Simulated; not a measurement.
Li₈NbO₆: Electric field gradients

The cell is a Materials Project structure (computed, not necessarily an observed phase), atoms as given.

Space group P-1 (No. 2); a = 5.4311, b = 5.5388, c = 6.0256 Å, α = 91.03°, β = 115.89°, γ = 119.19°.

```
site  Wyckoff  site symmetry       x       y       z
 Li1       2i              1  0.8693  0.7641  0.3619
 Li2       2i              1  0.4120  0.8989  0.6448
 Li3       2i              1  0.7361  0.5032  0.6349
 Li4       2i              1  0.2981  0.6366  0.9670
  Nb       1a             -1  0.0000  0.0000  0.0000
 O10       2i              1  0.1319  0.9056  0.7558
 O11       2i              1  0.1541  0.7628  0.2438
 O12       2i              1  0.4812  0.3891  0.2418
```

One atom of each set is listed.

Computed with an electronic-structure code: DFT, r2SCAN, plane waves and PAW (field gradients read without the response of the frozen cores, which leaves them typically 4 to 6 % off), scalar-relativistic, collinear spin, 500 eV cutoff, Γ-centred 8×7×7 k-points, Fermi–Dirac smearing 0.05 eV. Start moments as typed (μB): 1 on each Nb, none on the rest.

C_Q = eQV_zz/h, which is 24.18 MHz for Q = 1 b and V_zz = 10²¹ V/m²; η = (V_xx − V_yy)/V_zz.

⁷Li: I = 3/2, Q = -40.10 mb; Nb-93: I = 9/2, Q = -320.0 mb; ¹⁷O: I = 5/2, Q = -25.58 mb. Quadrupole moments are those of Pyykkö's year-2017 table.

```csv
site,atoms,first shell,"V_xx, V_yy, V_zz (10²¹ V/m²)",η,C_Q (MHz)
Li1,2,4 O at 1.90–2.04 Å; also 1 O at 3.14 Å,"0.024, 0.10, -0.12",0.61,0.121
Li2,2,"4 O at 1.92–2.08 Å; also 7 Li at 2.32–2.94 Å, 1 O at 3.13 Å","0.013, 0.093, -0.11",0.76,0.102
Li3,2,4 O at 1.89–2.04 Å; also 1 O at 3.17 Å,"0.047, 0.090, -0.14",0.31,0.132
Li4,2,6 O at 2.10–2.55 Å; also 6 Li at 2.45–2.68 Å,"-0.004, -0.082, 0.087",0.90,-0.084
Nb,1,6 O at 2.05–2.16 Å,"-0.21, -4.53, 4.74",0.91,-36.7
O10,2,"5 Li at 1.92–2.24 Å, 1 Nb at 2.05 Å; also 1 Li at 2.55 Å","-0.035, -0.88, 0.91",0.92,-0.566
O11,2,"6 Li at 1.89–2.35 Å, 1 Nb at 2.16 Å","0.43, 1.79, -2.22",0.61,1.37
O12,2,"6 Li at 1.90–2.36 Å, 1 Nb at 2.16 Å","-0.39, -1.48, 1.88",0.58,-1.16
```

At this cell the r2SCAN pressure is -6 GPa, so with r2SCAN the cell would shrink if it were relaxed. The entry's cell may itself be off. The largest force is 0.5 eV/Å, so the atoms aren't at the calculated equilibrium and relaxing them would move these values. The program didn't check the stability of this electronic state in full, so a lower one may lie near. Without spin–orbit coupling (the program notes it for Nb) the gradients can shift by some per cent, and by up to a factor of two, as the program warns. With a gap of 0.5 eV on this mesh, small gradients can still move by 0.1 × 10²¹ V/m² or more as the k-mesh gets denser. All moments are parallel here, as the start or the cell imposes; many such compounds order antiparallel, where fields and spin densities carried over to other atoms largely cancel. The magnetic order is the one that the run reached from its start moments, not necessarily the measured one.

The run took 6.5 min of wall time (6.4 min of CPU time) and 2.5 GiB at its peak, on 1 thread of Intel Xeon Platinum 8488C (Sapphire Rapids) (x86_64; 16 cores open to the job, memory cap 3.0 GiB, no GPU), a shared host with a load of 0.3 a core.
